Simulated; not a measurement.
**KZnPO4 — K-39 NMR of the central transition**

Cell: a Materials Project structure (computed, not necessarily an observed phase).

Space group Pna2_1 (No. 33); a = 8.5215, b = 8.9596, c = 5.2705 Å.

| site | Wyckoff | site symmetry | x | y | z |
| --- | --- | --- | --- | --- | --- |
| K | 4a | 1 | 0.9955 | 0.7652 | 0.5280 |
| Zn | 4a | 1 | 0.3071 | 0.0884 | 0.5189 |
| P | 4a | 1 | 0.7104 | 0.0737 | 0.5233 |
| O13 | 4a | 1 | 0.2425 | 0.0646 | 0.8669 |
| O17 | 4a | 1 | 0.5330 | 0.0839 | 0.5492 |
| O21 | 4a | 1 | 0.7728 | 0.2131 | 0.3875 |
| O25 | 4a | 1 | 0.7171 | 0.5588 | 0.2905 |

One atom of each set is listed.

The numbers come from a DFT calculation (PBE, plane waves and PAW, scalar-relativistic, 420 eV cutoff, Γ-centred 3×3×5 k-points, Fermi–Dirac smearing 0.02 eV).

K-39 has I = 3/2 and Q = 60.30 mb (Pyykkö 2018); at 16.4 T its Larmor frequency is ν₀ = 32.6 MHz. Only the quadrupole interaction is simulated: positions count from each site's isotropic chemical shift, and shift anisotropy, dipolar and J coupling are left out.

Simulated pattern of one K site (static powder, Gaussian broadening 2 kHz):

(offset (kHz), height): (-28.04, 1), (-26.16, 16), (-24.27, 39), (-22.38, 44), (-20.50, 46), (-18.61, 49), (-16.73, 53), (-14.84, 57), (-12.95, 63), (-11.07, 71), (-9.18, 89), (-7.30, 100), (-5.41, 83), (-3.52, 76), (-1.64, 74), (0.25, 72), (2.13, 66), (4.02, 80), (5.91, 99), (7.79, 59), (9.68, 44), (11.56, 37), (13.45, 14), (15.34, 1)

(1) Which |C_Q| and η does the pattern imply?

Answers

(1) The pattern spans 39.0 kHz before broadening and its centre of gravity is at -5.54 kHz, which fixes P_Q; the places of the horns and steps fix η. That gives P_Q = 2.69 MHz, |C_Q| = 2.57 MHz and η = 0.54. The sign of C_Q can't be read from the pattern.

At this cell the PBE pressure is 6 GPa, so with PBE the cell would grow if it were relaxed. The entry's cell may itself be off. The largest force is 0.8 eV/Å, so the atoms aren't at the calculated equilibrium and relaxing them would move these values.

Hardware: 1 thread of Intel Xeon 6975P-C (Granite Rapids) (x86_64; 32 cores open to the job, memory cap 2.5 GiB, no GPU), a shared host with a load of 0.6 a core. Wall time 63 s, CPU time 63 s, peak memory 0.94 GiB.
